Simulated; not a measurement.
Density of states of Cu₃Sn (Fm-3m, a = 6.052 Å, b = 6.052 Å, c = 6.052 Å, α = 90.00°, β = 90.00°, γ = 90.00°), in states per eV and primitive cell, averaged over bins of 0.3 eV. Method: DFT PBEsol, scalar-relativistic, plane waves, PAW.

Settings: cutoff 420 eV, Γ-centred mesh 12×12×12 on the computed 4-atom cell, Gaussian smearing of 0.10 eV; no spin polarisation.

The cell is relaxed at this level. The states (both spins) are summed by tetrahedra on a 18×18×18 mesh at the self-consistent density. Energies are bin centres; the table starts no lower than −8 eV and ends at 6 eV, or lower where the solved bands end.

It is a metal at this level.

```
E − E_F (eV) total Cu 3d Sn 5p Cu 4s Sn 5s
       -7.50   0.22   0.02   0.11   0.09   0.00
       -7.20   0.52   0.05   0.24   0.19   0.02
       -6.90   1.27   0.22   0.56   0.40   0.07
       -6.60   2.25   0.55   0.92   0.58   0.17
       -6.30   0.96   0.35   0.32   0.16   0.12
       -6.00   1.14   0.43   0.39   0.21   0.08
       -5.70   1.34   0.56   0.45   0.25   0.05
       -5.40   1.56   0.77   0.48   0.26   0.03
       -5.10   2.48   1.43   0.60   0.41   0.01
       -4.80   7.41   5.52   1.32   0.49   0.00
       -4.50   5.22   4.57   0.38   0.21   0.00
       -4.20  11.45  10.87   0.34   0.13   0.01
       -3.90  13.07  12.39   0.41   0.08   0.03
       -3.60  14.85  14.06   0.41   0.10   0.09
       -3.30   9.11   8.63   0.23   0.09   0.06
       -3.00   3.78   3.72   0.04   0.01   0.00
       -2.70  23.52  23.06   0.22   0.13   0.06
       -2.40   4.82   4.19   0.35   0.18   0.05
       -2.10   2.62   1.86   0.43   0.18   0.08
       -1.80   2.05   1.24   0.47   0.17   0.09
       -1.50   1.72   0.88   0.49   0.16   0.09
       -1.20   1.49   0.65   0.48   0.15   0.09
       -0.90   1.29   0.49   0.47   0.14   0.08
       -0.60   1.13   0.37   0.44   0.12   0.08
       -0.30   1.00   0.28   0.41   0.11   0.07
        0.00   0.87   0.21   0.38   0.09   0.06
        0.30   0.75   0.16   0.34   0.08   0.06
        0.60   0.73   0.14   0.31   0.11   0.07
        0.90   0.95   0.17   0.29   0.27   0.11
        1.20   1.26   0.20   0.27   0.51   0.14
        1.50   1.44   0.18   0.23   0.69   0.14
        1.80   1.77   0.16   0.24   0.83   0.18
        2.10   1.51   0.12   0.21   0.68   0.14
        2.40   1.43   0.09   0.20   0.58   0.12
        2.70   1.29   0.08   0.22   0.48   0.07
        3.00   1.38   0.08   0.27   0.53   0.04
        3.30   1.56   0.08   0.33   0.58   0.04
        3.60   1.51   0.07   0.32   0.51   0.03
        3.90   1.54   0.06   0.33   0.50   0.03
        4.20   1.50   0.05   0.30   0.47   0.03
        4.50   1.48   0.04   0.28   0.42   0.02
        4.80   1.61   0.04   0.28   0.40   0.02
        5.10   1.59   0.03   0.25   0.37   0.02
        5.40   1.55   0.03   0.24   0.33   0.02
        5.70   1.59   0.03   0.22   0.30   0.02
```

The columns after the total are the Löwdin projections on the occupied valence shells of the potentials. The rest of the total lies in shells that are empty in the free atom, which aren't projected, and between the atoms.

Whether Cu3Sn exists in this form wasn't checked.

Cost: 1 run of about 1.1 core-minutes, on Arm Neoverse V2 (shared hosts).